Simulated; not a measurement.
# WO₃ — ¹⁷O NMR of the central transition

Cell: a Materials Project structure (computed, not necessarily an observed phase), atoms as given.

Space group P-42_1m (No. 113); a = 7.7186, c = 3.8826 Å.

```csv
site,Wyckoff,site symmetry,x,y,z
W,4e,..m,0.7397,0.2397,0.0305
O5,4e,..m,0.7475,0.2475,0.5069
O9,8f,1,0.5030,0.7504,0.0008
```

One atom of each set is listed.

Method: Kohn–Sham DFT, r2SCAN, plane waves and PAW, scalar-relativistic, 500 eV cutoff, Γ-centred 3×3×6 k-points, Fermi–Dirac smearing 0.02 eV.

¹⁷O has I = 5/2 and Q = -25.58 mb (Pyykkö 2018); at 28.2 T its Larmor frequency is ν₀ = 162.8 MHz. Only the quadrupole interaction is simulated: positions count from each site's isotropic chemical shift, and J coupling is left out, as are shift anisotropy and dipolar coupling, which fast spinning averages.

Q: Give C_Q, η, the quadrupolar product P_Q = |C_Q|(1 + η²/3)^½, the second-order isotropic shift and the breadth of the pattern (fast magic-angle spinning) for each O site.

A: 

| site | first shell | C_Q (MHz) | η | P_Q (MHz) | δ_QIS (ppm) | breadth (kHz) |
| --- | --- | --- | --- | --- | --- | --- |
| O5 | 2 W at 1.85–2.03 Å, angle 175° | -2.44 | 0.04 | 2.44 | -1.35 | 0.476 |
| O9 | 2 W at 1.88–1.99 Å, angle 180° | -2.81 | 0.06 | 2.81 | -1.79 | 0.636 |

δ_QIS = −(ν_Q²/30ν₀²)[I(I+1) − 3/4](1 + η²/3) × 10⁶ ppm with ν_Q = 3|C_Q|/[2I(2I−1)]; it falls as 1/B₀² in ppm, and the breadth as 1/B₀ in kHz.

At O5 and O9 V_zz points along the line of its two bonds (within 11°) in each case.

At this cell the r2SCAN pressure is -12 GPa, so with r2SCAN the cell would shrink if it were relaxed. The entry's cell may itself be off. The largest force is 1.4 eV/Å, so the atoms aren't at the calculated equilibrium and relaxing them would move these values. Without spin–orbit coupling the gradients at and beside W can be off by some per cent, at some sites by more.

Hardware: 1 thread of Arm Neoverse V1 (aarch64; 8 cores open to the job, memory cap 2.5 GiB, no GPU), a shared host with a load of 0.7 a core. Wall time 65 s, CPU time 65 s, peak memory 0.89 GiB.
